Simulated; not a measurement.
# SbPt: the cost of one run

Method: DFT PBE, scalar-relativistic, plane waves, PAW.

1 further run of the same task is left out (set aside as unsound or not needed). Runs told in other sessions of the task aren't counted.

## 1. The system as given

The structure is hexagonal, space group P6_3/mmc (No. 194). The conventional cell has a = 3.976 Å, b = 3.976 Å, c = 5.157 Å, α = 90.00°, β = 90.00°, γ = 120.00°. Ni (site symmetry -3m) is surrounded by 2 Ni at 2.58 Å and 6 Sb at 2.63 Å. Around Sb (site symmetry -6m2) lie 6 Ni at 2.63 Å.

Structure file:

```cif
data_structure
_symmetry_space_group_name_H-M 'P6_3/mmc'
_symmetry_Int_Tables_number 194
_cell_length_a 3.9760
_cell_length_b 3.9760
_cell_length_c 5.1569
_cell_angle_alpha 90.000
_cell_angle_beta 90.000
_cell_angle_gamma 120.000
_cell_volume 70.60
loop_
_atom_site_label
_atom_site_type_symbol
_atom_site_symmetry_multiplicity
_atom_site_Wyckoff_symbol
_atom_site_fract_x
_atom_site_fract_y
_atom_site_fract_z
_atom_site_occupancy
Ni1 Ni 2 a 0.00000 0.00000 0.00000 1
Sb1 Sb 2 c 0.33333 0.66667 0.25000 1
```

It is the result of an earlier relaxation at this level (volume 17.65 Å³/atom; gap on the mesh: none (metal)).

## 2. Ni → Pt: the starting cell

The start of SbPt: fractional positions of relaxed NiSb, cell scaled by 1.031, a guess from tabulated radii.

## 3. A first look at the start (SbPt)

File input.yaml:

```yaml
crystal:
  lattice:
    - [4.0974576419, 0.0, 0.0]
    - [-2.0487288209, 3.5485024088, 0.0]
    - [0.0, 0.0, 5.3144478369]
  atoms:
    - { symbol: Pt, position: [0.0, 0.0, 0.0] }
    - { symbol: Pt, position: [0.0, 0.0, 0.5] }
    - { symbol: Sb, position: [0.3333333333, 0.6666666667, 0.25] }
    - { symbol: Sb, position: [0.6666666667, 0.3333333333, 0.75] }
basis:
  ecutwfc: 420
kpoints:
  mp_grid: { grid: [6, 6, 4] }
hamiltonian:
  xc: pbe
scf:
  occupations: { method: gaussian, width: 0.1 }
output:
  forces: true
  stress: true
  eigenvalues: true
```

Command:

```console
> dft run input.yaml --threads 1 --pin off --max-ram 2560MiB --backend cpu --events-out ev --progress --plain --runs-dir out
```

Q: Estimate wall time and peak memory on 1 thread of Arm Neoverse V1, shared host.

About 3 s, with a peak of 0.35 GiB.
